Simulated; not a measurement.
## One atom moved over a plane in Ga2AsP

The calculation used DFT LDA, scalar-relativistic, plane waves, PAW. Settings: plane waves to 420 eV, k-mesh 6×6×6 (Γ-centred), Gaussian smearing 0.05 eV. The mesh is coarse. No spin polarisation. Energies are free energies at this smearing, counted from the undisturbed cell; pressure is positive in compression.

Zero of the scan (as given, not relaxed at this level; it stands at -2.5 GPa, and it needn't be the usual structure):

```yaml
crystal:
  lattice:
    - [1.96511, 1.13456, 6.41726]
    - [-1.96511, 1.13456, 6.41726]
    - [0.00000, -2.26911, 6.41726]
  atoms:
    - { symbol: Ga, position: [0.99756, 0.99756, 0.99756] }
    - { symbol: Ga, position: [0.50249, 0.50249, 0.50249] }
    - { symbol: P, position: [0.62502, 0.62502, 0.62502] }
    - { symbol: As, position: [0.12493, 0.12493, 0.12493] }
```

Atom 4 (As) is moved by p along (1.000, 0.000, 0.000) and q along (0.000, 1.000, 0.000) (Å), all else fixed. Points are written (p, q).

p was sampled at -0.450, -0.225, 0.000, 0.225, 0.450 and q at -0.450, -0.225, 0.000, 0.225, 0.450.

Task: Where on the computed points is the energy highest, and how high?

Result: At (-0.450, -0.450), (0.450, -0.450): 2.97 eV/cell.

Task: Away from (0, 0), which computed point is lowest?

Result: (0.000, -0.225): 0.21 eV/cell.

The map, in eV/cell:

```
 p \ q  -0.450  -0.225  0.000  0.225  0.450
-0.450    2.97    1.84   1.04   0.82   1.41
-0.225    1.21    0.60   0.25   0.42   1.40
 0.000    0.68    0.21   0.00   0.30   1.41
 0.225    1.21    0.60   0.25   0.42   1.40
 0.450    2.97    1.84   1.04   0.82   1.41
```

Cost: 15 runs of about 9.4 core-minutes in all, on Intel Xeon Processor @ 2.50GHz (Skylake/Cascade Lake) (shared hosts).